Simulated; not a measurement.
Al₃Ni₂: computed properties

The calculation used an electronic-structure code, DFT PBE, scalar-relativistic, plane waves, PAW.

Cutoff 420 eV; k points 12×12×8 on the computed 5-atom cell (Γ-centred); Gaussian smearing, width 0.10 eV; no spin polarisation.

The structure is relaxed at this level of theory with its symmetry kept.

```
CELL_PARAMETERS angstrom
4.04274 0.00000 0.00000
-2.02137 3.50112 0.00000
0.00000 0.00000 4.90537
ATOMIC_POSITIONS crystal
Al 0.00000 0.00000 0.00000
Al 0.33333 0.66667 0.64762
Al 0.66667 0.33333 0.35238
Ni 0.33333 0.66667 0.14658
Ni 0.66667 0.33333 0.85342
```

Problem. Formation energy from the elements' standard states (uncorrected)?

Solution. -0.612 eV/atom.

Problem. Density of states at the Fermi level?

Solution. 1.38 states/eV per cell.

Problem. Löwdin character within 0.5 eV of the Fermi level?

Solution. Al 3p 45 %, Ni 3d 39 %, unprojected 7 %.

Problem. Bulk modulus?

Solution. 132 GPa.

Problem. Its pressure derivative?

Solution. 4.3.

Problem. Bader charges (e)?

Solution. Al (1 in the cell) 1.63, Al (2 in the cell) 1.51, Ni (2 in the cell) -2.33.

A ferromagnetic start lost its moments in a first run, so spin was left out; other magnetic orders weren't tried.

Timing: 11 of the runs behind this took 1.9 s to 2 min of wall time each (median 56 s), on one thread of Arm Neoverse V1 (where recorded). For example: PBE fixed-volume relaxation (7 runs), 51 to 65 s each; PBE cell relaxation, 69 s; PBE single point, 2 min. This isn't a like-for-like benchmark. Some hosts were shared, and the program was a development build.
